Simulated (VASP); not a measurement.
Crystal: SiO2 (Quartz).

```xyz
9
Lattice="4.9158 0.0000 0.0000 -2.4579 4.2572 0.0000 0.0000 0.0000 5.4091" Properties=species:S:1:pos:R:3 pbc="T T T"
Si    2.6068    0.0000    1.8030
Si   -1.3034    2.2576    3.6061
Si    1.1545    1.9996    0.0000
O    -0.2994    1.7633    4.7654
O     1.0805    3.1163    1.1594
O    -0.7811    3.6348    2.9624
O     1.6768    0.6224    0.6437
O     2.1585    2.4939    4.2497
O     3.5384    1.1409    2.4467
```

```yaml
Program: VASP 6.6.1
Task: relaxation of cell and atoms
Functional: PBEsol
Potentials_or_basis: VASP PAW PBE potentials, release 64 (Si, O)
Cutoff: 600 eV
k_mesh: 6 × 6 × 5
Occupations: gaussian, width 0.03 eV
Spin: no spin polarisation
```

At the start: pressure 4.6 GPa; volume 12.58 Å³/atom.

Where does the relaxation end?

Over 7 steps the energy falls by 4.3 meV/atom and the volume is 12.83 Å³/atom (+2.0 %); space group P3_121 (No. 152, to 0.05 Å).

Step by step:
```
step  energy change (eV)  largest force (eV/Å)  pressure (GPa)  volume (Å³)
   1              0.0000                0.3017            4.60       113.20
   2              0.0445                0.3965           -6.18       119.22
   3             -0.0386                0.0140           -0.06       115.59
   4             -0.0386                0.0173            0.04       115.54
   5             -0.0387                0.0130            0.03       115.52
   6             -0.0387                0.0195            0.04       115.50
   7             -0.0387                0.0082            0.02       115.50
```

Final structure:
```xyz
9
Lattice="4.9493 0.0000 0.0000 -2.4746 4.2862 0.0000 0.0000 0.0000 5.4446" Properties=species:S:1:pos:R:3 pbc="T T T"
Si    0.1495    4.2862    1.8149
Si   -1.3121    2.2725    3.6297
Si    1.1626    2.0136    0.0000
O    -0.3035    1.7694    4.7995
O     1.0941    3.1386    1.1697
O    -0.7905    3.6644    2.9846
O     1.6841    0.6218    0.6451
O     2.1711    2.5168    4.2749
O     3.5687    1.1476    2.4600
```

Caveat: the PAW data sets were made with another functional, which shifts forces and pressure a little.

Cost: the PBEsol cell relaxation behind this (9 atoms in its input) took 1.8 min of wall time on 8 MPI ranks of Intel Xeon Platinum 8488C (Sapphire Rapids). Command: `mpirun -np 8 vasp_std > vasp.out`. The host was shared with other jobs, which can slow a run.
